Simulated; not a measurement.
## P4/mmm: 4 crystals compared

All 4 crystals share space group P4/mmm (No. 123) and the same kinds of sites, 2 atoms in the primitive cell. They are database entries and needn't be the stable phases. The set is a selection: crystals with an unstable lattice, a very soft shear in a metal or doubtful stress slopes were left out. Cells are relaxed by PAW under the functional.

Quantity: elastic moduli (Hill averages, relaxed ions; θ_D from sound speeds over directions). Level: r²SCAN, PAW on the program's default frozen-core files (fitted under PBE), scalar-relativistic.

| crystal | cell (conventional) | k mesh | smearing (eV) | B (GPa) | G (GPa) | C11 (GPa) | C33 (GPa) | C44 (GPa) | ν | θ_D (K) |
| --- | --- | --- | --- | --- | --- | --- | --- | --- | --- | --- |
| HgPd | a = 3.053, c = 3.753 Å | 14×14×12 | 0.10 | 129 | 32.6 | 167 | 149 | 51.9 | 0.383 | 192 |
| NbRu | a = 3.052, c = 3.389 Å | 14×14×14 | 0.10 | 248 | 60.0 | 347 | 341 | 51.6 | 0.388 | 325 |
| TaRu | a = 3.044, c = 3.393 Å | 14×14×14 | 0.05 | 270 | 87.4 | 433 | 408 | 73.2 | 0.354 | 322 |
| TiRh | a = 2.949, c = 3.384 Å | 16×16×14 | 0.05 | ? | ? | ? | ? | ? | ? | ? |

Problem. What did the calculation give for TiRh?

Solution. B = 205 GPa, G = 55.3 GPa, C11 = 303 GPa, C33 = 268 GPa, C44 = 54.6 GPa, ν = 0.376, θ_D = 348 K.

Known limits: frozen-core PAW files fitted under PBE, their cores solved anew for the functional of the run; responses of metals move with mesh and smearing; no spin-orbit coupling on heavy atoms (HgPd, TaRu); the softest shear constant rests on one k mesh, and a soft shear can herald a distortion on cooling; elastic stability says nothing of phonons or of other phases.

Time and hardware: 4 timed runs behind this (r2SCAN elastic-constant; inputs of 2 atoms) needed 2.9 to 22 min of wall time each, on one thread of various AMD EPYC and Intel Xeon processors. Launch command: `dft run input.yaml --threads 1 --pin off --max-ram 2560MiB --backend cpu --events-out ev --progress --plain --runs-dir out`. The hosts were shared with other jobs. The program was a development build.
